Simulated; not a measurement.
# CsBr: the crystal squeezed far

The task here is to estimate one member of a computed series from the others.

Program: an electronic-structure code. Level of theory: DFT, PBE, PAW with the program's default frozen-core files, scalar-relativistic. These are calculated values, not measurements.

## Starting point

It takes space group Fm-3m (No. 225, cubic). Conventional cell: a = 7.322 Å, b = 7.322 Å, c = 7.322 Å, α = 90.00°, β = 90.00°, γ = 90.00°. Around Cs (site symmetry m-3m) lie 6 Br at 3.66 Å. Br (site symmetry m-3m) is surrounded by 6 Cs at 3.66 Å.

Coordinates:

```xyz
2
Lattice="0.0000 3.6610 3.6610 3.6610 0.0000 3.6610 3.6610 3.6610 0.0000" Properties=species:S:1:pos:R:3 pbc="T T T"
Cs    0.0000    0.0000    0.0000
Br    3.6610    3.6610    3.6610
```

Whether this phase is the stable one at these pressures isn't tested.

Atoms are numbered in the order of the input: Cs1, Br2.

Set-up of the first run:

Contents of input.yaml:

```yaml
crystal:
  lattice:
    - [0.0, 3.6610350593, 3.6610350593]
    - [3.6610350593, 0.0, 3.6610350593]
    - [3.6610350593, 3.6610350593, 0.0]
  atoms:
    - { symbol: Cs, position: [0.0, 0.0, 0.0] }
    - { symbol: Br, position: [0.5, 0.5, 0.5] }
kpoints:
  mp_grid: { grid: [7, 7, 7] }
  band_path:
    path:
      - [0.0, 0.0, 0.0]
      - [0.5, 0.0, 0.5]
      - [0.625, 0.25, 0.625]
      - [0.375, 0.375, 0.75]
      - [0.0, 0.0, 0.0]
      - [0.5, 0.5, 0.5]
      - [0.5, 0.25, 0.75]
      - [0.5, 0.0, 0.5]
    npoints: 6
scf:
  occupations: { method: fermi_dirac, width: 0.03 }
hamiltonian:
  xc: pbe
  pseudopotentials: { kind: paw }
output:
  forces: true
  stress: true
  eigenvalues: true
  efg: { contact_densities: true }
  populations: true
```

Run with:

```bash
> dft run input.yaml --threads 1 --pin off --max-ram 2048MiB --backend cpu --events-out ev --progress --plain --runs-dir out
```

Steps of the session up to this table: Volume scaled by 1, PAW; Volume scaled by 0.8, PAW; Volume scaled by 0.75, PAW; Volume scaled by 0.7, PAW.

One of the session's tables, all rows but one given; the rest of the session is left out.

| method | volume over the first | volume (Å³/atom) | pressure (GPa) | gap (eV) |
| --- | --- | --- | --- | --- |
| PAW | 1 | 49.070 | 0.31 | 4.34 |
| PAW | 0.8 | ? | ? | ? |
| PAW | 0.75 | 36.802 | 7.36 | 4.46 |
| PAW | 0.7 | 34.349 | 10.73 | 4.14 |

Q: Estimate the row for PAW, 0.8 from the others.

**Answer.** volume (Å³/atom): 39.256; pressure (GPa): 4.96; gap (eV): 4.71. In the column «volume (Å³/atom)» it lies between PAW, 0.75 (36.802) and PAW, 1 (49.070).

Limits of these values: Warnings in the runs' records: gradients without spin orbit.

Cost: 4 timed runs behind this (inputs of 2 atoms) took 4.3 to 4.8 s of wall time each, on one thread of Arm Neoverse V1. The hosts were shared, so the times are rough. The program was a development build.
